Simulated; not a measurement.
The system is FeO2.

```
CELL_PARAMETERS angstrom
1.49585 0.86363 4.92114
-1.49585 0.86363 4.92114
0.00000 -1.72726 4.92114
ATOMIC_POSITIONS crystal
Fe 0.50000 0.50000 0.50000
O 0.23208 0.23208 0.23208
O 0.76792 0.76792 0.76792
```

The cell comes from a database or a generator and needn't be the stable form of this composition.

Base run:

```yaml
Program: an electronic-structure code
Functional: r2SCAN
Potentials_or_basis: built-in PAW
Cutoff: "500 eV (not typed: the program's choice for these potentials)"
k_mesh: 10 × 10 × 10
Occupations: fermi-dirac, width 0.05 eV
Spin: collinear spin, ferromagnetic start
Starting_moments: "[3.0, 0.0, 0.0] μB"
```

Its results: band gap on the k mesh none (metal or under the smearing width); pressure -10.5 GPa; net moment 4.00 μB per cell; site moments Fe +3.39; O +0.15 μB.

Problem. The run is repeated on the same cell with these changes: functional from r2SCAN to LDA; cutoff from 500 eV (not typed: the program's choice for these potentials) to 420 eV (not typed: the program's choice for these potentials). What comes out?

Solution. Band gap on the k mesh none (metal or under the smearing width); pressure -29.5 GPa; net moment 2.00 μB per cell; site moments Fe +1.75; O +0.03 μB.

Caveats: a cell with one magnetic atom can't hold antiferromagnetic order, which such compounds often take; semilocal functionals often make such compounds metallic where correlation or magnetic order opens a gap, which also shifts bond lengths; the PAW data sets come from PBE, with cores solved anew for the run's functional, which leaves a small shift of forces and pressure; the magnetic or orbital state may not be the lowest (some runs); the pressure on the cell as given is tens of GPa (some runs); forces of over 1 eV/Å show positions far from the minimum, so gaps and moduli don't describe the material at rest (some runs).

Wall-clock times with 3 atoms in the input: LDA band structure, 5.5 s; r2SCAN band structure, 23 s. They ran on 2 threads of Intel Xeon 6975P-C (Granite Rapids). Launch command: `dft run input.yaml --threads 2 --pin off --max-ram 5632MiB --backend cpu --events-out ev --progress --plain --runs-dir out`. Each time covers all that its run computed. The hosts were shared with other jobs. The program was a development build.
